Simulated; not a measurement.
# MoP: random displacements

All numbers below come from DFT LDA, scalar-relativistic, plane waves, PAW. The runs took a 420 eV cutoff, a Γ-centred 10×10×10 mesh and cold smearing (0.02 eV). No spin polarisation. Energies are free energies at this smearing, counted from the undisturbed cell; pressure is positive in compression.

The undisturbed cell (as given, not relaxed at this level, and it needn't be the usual structure):

```
Mo P
1.0
    -1.61150   -2.79120   -3.19100
     1.61150    2.79120   -3.19100
     4.83450   -2.79120    0.00000
Mo P
4 4
Direct
  0.50000 0.50000 0.00000
  0.25000 0.75000 0.50000
  0.75000 0.25000 0.50000
  0.00000 0.00000 0.00000
  0.25000 0.25000 0.33333
  0.00000 0.50000 0.83333
  0.50000 0.00000 0.83333
  0.75000 0.75000 0.33333
```

The atoms are displaced (Å, in the unstrained cell):

```csv
atom,ux,uy,uz
Mo1,-0.031,0.156,-0.024
Mo2,0.131,-0.014,-0.132
Mo3,0.167,-0.116,-0.028
Mo4,-0.041,-0.045,0.001
P5,-0.094,-0.169,0.119
P6,-0.329,-0.056,-0.114
P7,-0.129,-0.023,0.051
P8,0.327,0.267,0.126
```

Strain (Voigt, engineering shear): (0.0416, 0.0002, 0.0299, -0.0404, 0.0183, -0.0033).

**Question.** What are the energy change, the stress and the forces?

**Answer.** ΔE = 591.7 meV/atom; stress (xx, yy, zz, yz, xz, xy; compression positive) (-9.18, -1.63, -2.94, 5.16, -0.21, -4.11) GPa.
| atom | Fx (eV/Å) | Fy | Fz |
| --- | --- | --- | --- |
| Mo1 | -0.06 | -3.36 | -0.20 |
| Mo2 | -0.07 | 1.99 | 5.34 |
| Mo3 | -2.36 | 2.43 | 0.86 |
| Mo4 | -0.61 | 0.26 | -0.06 |
| P5 | 0.55 | 3.13 | -1.57 |
| P6 | 4.33 | -0.58 | 0.94 |
| P7 | 3.63 | -0.94 | -2.49 |
| P8 | -5.40 | -2.93 | -2.82 |

Cost: 1 run of about 1.7 core-minutes, on Intel Xeon 6975P-C (Granite Rapids) (shared hosts).